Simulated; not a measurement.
## TiCo: the effect of functional

Crystal: TiCo.

```
Co Ti
1.0
     2.92515    0.00000    0.00000
     0.00000    2.92515    0.00000
     0.00000    0.00000    2.92515
Co Ti
1 1
Direct
  0.50000 0.50000 0.50000
  0.00000 0.00000 0.00000
```

The cell comes from a database or a generator and needn't be the stable form of this composition.

The cell isn't the ideal one: volume scaled by 0.94.

Alike in all runs:

* Program: an electronic-structure code
* Task: single point
* Potentials or basis: all-electron LAPW, scalar-relativistic
* Basis error allowed: 0.001 eV/atom
* k mesh: 9 × 9 × 9
* Occupations: fermi-dirac, width 0.05 eV
* Spin: collinear spin, ferromagnetic start
* Starting moments: [2.0, 1.0] μB

**Question.** One run gave: pressure 2.5 GPa; moment 0.60 μB. Which functional did it use?
A. r2SCAN
B. LDA
C. PBEsol

**Answer.** C.

| functional | cutoff | pressure (GPa) | moment (μB) |
| --- | --- | --- | --- |
| LDA | 291 eV (chosen from the basis error) | -4.5 | 0.44 |
| PBEsol | 292 eV (chosen from the basis error) | 2.5 | 0.60 |
| r2SCAN | 292 eV (chosen from the basis error) | 11.9 | 0.86 |

Caveats: the starting moments weren't kept (some runs).

Wall time of the runs with 2 atoms in the input: LDA single point, 3.4 s; PBEsol single point, 4.7 s; r2SCAN single point, 11 s. They ran on 2 threads of AMD EPYC 9R45 (Zen 5). The times give a sense of scale, and aren't a controlled comparison. The hosts were shared, so the times are rough. The program was a development build.
